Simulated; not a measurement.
## RbAu across functionals

```
CELL_PARAMETERS angstrom
4.09800 0.00000 0.00000
0.00000 4.09800 0.00000
0.00000 0.00000 4.09800
ATOMIC_POSITIONS crystal
Rb 0.50000 0.50000 0.50000
Au 0.00000 0.00000 0.00000
```

Atom numbers follow the list: Rb1, Au2.

The cell is a measured one (Crystallography Open Database entry 1517938); the temperature and pressure of the measurement aren't taken into account, and nothing was relaxed.

Spin–orbit coupling is left out, though it moves levels of the heavy atoms by tenths of an eV or more.

One fixed cell is solved with several functionals by PAW with the default files, scalar-relativistically. A positive pressure means that the functional wants a larger cell.

The PAW files were made with PBE; their cores are remade for each functional.

Numerical set-up: a Γ-centred 9×9×9 k mesh, Fermi–Dirac smearing of 0.05 eV, cutoff 420 eV, no spin polarisation.

Cutoffs: PBE 420 eV, LDA 420 eV, PBEsol 420 eV, r²SCAN 500 eV.

Gaps under 0.4 eV may close at points that the mesh misses.

Task: One of the runs gave P (GPa) = 1.00, gap over the k mesh and a high-symmetry path (eV) = 0.23, lowest level at Γ above −25 eV, from the valence-band top or, without a gap, the Fermi level (eV) = -11.04. Which setting was it?
A. PBEsol
B. PBE
C. r²SCAN
D. LDA

Result: B. The full set:
```tsv
setting	P (GPa)	gap over the k mesh and a high-symmetry path (eV)	lowest level at Γ above −25 eV, from the valence-band top or, without a gap, the Fermi level (eV)
PBE	1.00	0.23	-11.04
LDA	-2.29	0.14	-10.82
PBEsol	-0.78	0.15	-10.92
r²SCAN	-0.01	0.53	-11.50
```

Timing: 4 timed runs behind this (inputs of 2 atoms) took 5 to 11 s of wall time each, on one thread of Arm Neoverse V2. Launch command: `dft run input.yaml --threads 1 --pin off --max-ram 2048MiB --backend cpu --events-out ev --progress --plain --runs-dir out`. The hosts were shared, so the times are rough. The program was a development build.
